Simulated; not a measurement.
A 5-atom cell of SrMg2Bi2 (P-3m1) from a materials database, relaxed with r2SCAN, was run under altered settings. All numbers are computed, without spin polarisation but where a row says otherwise.

```yaml
crystal:
  lattice:
    - [4.81665, 0.00000, 0.00000]
    - [-2.40832, 4.17134, 0.00000]
    - [0.00000, 0.00000, 7.98813]
  atoms:
    - { symbol: Sr, position: [0.00000, 0.00000, 0.00000] }
    - { symbol: Mg, position: [0.66667, 0.33333, 0.37456] }
    - { symbol: Mg, position: [0.33333, 0.66667, 0.62544] }
    - { symbol: Bi, position: [0.66667, 0.33333, 0.74562] }
    - { symbol: Bi, position: [0.33333, 0.66667, 0.25438] }
```

The base run's other keys:
```yaml
kpoints:
  mp_grid: { grid: [6, 6, 2] }
hamiltonian:
  xc: hse06
scf:
  occupations: { method: fixed }
  n_extra_bands: 5
```

It takes 18 iterations with 3099 plane waves at 420 eV and 14 k points, and leaves a mean stress of -0.07 GPa. The gap over this mesh is 1.061 eV. It ran on 4 threads of Arm Neoverse N1 (shared host).

Outcomes, with energy and stress as changes against the base:
```csv
setting,outcome,ΔF (meV/atom),Δ mean stress (GPa),gap on the mesh (eV),iterations,wall time
"PBE hybrid, exx coeff 0.3, omega 0.2078 1/Å",converged,–,-0.2,1.186,20,78 s
"PBE hybrid, exx coeff 1.5, unscreened",refused,–,–,–,–,0.04 s
"kpoints.mp_grid.grid: [3, 3, 3]",converged,+57,+0.2,1.092,18,32 s
```
A dash marks a value that wasn't obtained or can't be compared. Stress is positive in compression. The base took 73 s. The base's mesh is coarse for a hybrid, so its own values aren't converged.

- PBE hybrid, exx coeff 0.3, omega 0.2078 1/Å. That is 30 % exact exchange, screened with ω = 0.2078 1/Å, against HSE06's 25 % screened at 0.208 1/Å. The mean stress moves by -0.2 GPa and the gap on the mesh by +0.124 eV (to 1.186). Totals of different functionals aren't comparable.
- PBE hybrid, exx coeff 1.5, unscreened. It is rejected at once. Error: invalid value for `hamiltonian.xc.exx.coeff`: must be finite and in (0, 1]; got 1.5
- kpoints.mp_grid.grid: [3, 3, 3]. The free energy moves by +57 meV an atom, the mean stress by +0.2 GPa (single components by up to 0.5) and the gap on the mesh by +0.031 eV (to 1.092). The mesh is too coarse.

Spin-orbit coupling is left out; in compounds of Pb, Bi, Tl or Hg it can lower a gap by up to about 1 eV, split its edges or invert the bands.

The stress of a hybrid is loosely converged in these runs.

The meshes of the hybrids are coarse, so their gaps aren't converged to the digits shown.
